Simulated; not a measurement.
Runs of the program on BaP2Rh2. Symmetry: I4/mmm, No. 139, tetragonal system. The conventional cell has a = 3.950 Å, b = 3.950 Å, c = 12.791 Å, α = 90.00°, β = 90.00°, γ = 90.00°. Ba (site symmetry 4/mmm) has 8 P at 3.40 Å and 8 Rh at 3.76 Å as nearest neighbours. Rh (site symmetry -4m2) has 4 P at 2.35 Å as nearest neighbours. P (site symmetry 4mm) has 4 Rh at 2.35 Å as nearest neighbours. The cell is a database's computed one.

```csv
task,level,spin,cell,k mesh,points for each segment of the path,gap on the mesh (eV),pressure (GPa),relaxed volume (Å³/atom),largest force (eV/Å)
relaxation of cell and atoms,PBEsol,off,relaxed,9 × 9 × 9,-,none,0.0,(a),-
band structure,PBEsol,off,as given,9 × 9 × 9,14,none,-3.3,-,0.09
band structure,LDA,off,as given,9 × 9 × 9,14,none,-6.0,-,(b)
relaxation of cell and atoms,LDA,off,relaxed,9 × 9 × 9,-,-,0.0,18.74,-
band structure,LDA,"SOC, no magnetisation",as given,7 × 7 × 7,14,none,-6.0,-,0.13
```

Alike in all rows: potentials or basis built-in PAW; cutoff (eV) 420; smearing fermi-dirac 0.05 eV.

Q: Estimate the missing entries.

A: (a) 19.16; (b) 0.12.

Caveats: the PAW data sets come from PBE, with cores solved anew for the run's functional, which leaves a small shift of forces and pressure; the plane-wave basis is chosen anew once the cell has moved, so the energies of steps on either side of that aren't comparable (some runs); spin-orbit coupling is left out, which moves the levels of the heavy elements (some runs).

A k mesh can miss the band edges, and rows without SOC leave out spin-orbit coupling on Ba, Rh.

A gap of «none» marks a metal or a gap under the smearing width.

Runs at the PBE level aren't shown here.

Wall times with 5 atoms in the input: PBEsol band structure, 13 s; LDA band structure, 13 s; PBEsol cell relaxation, 27 s; LDA cell relaxation, 28 s; LDA band structure with spin-orbit coupling, 1.8 min. They ran on 2 threads of Intel Xeon Platinum 8488C (Sapphire Rapids). Launch command: `dft run input.yaml --threads 2 --pin off --max-ram 5632MiB --backend cpu --events-out ev --progress --plain --runs-dir out`. Each time covers all that its run computed. The hosts were shared, and the program was a development build.
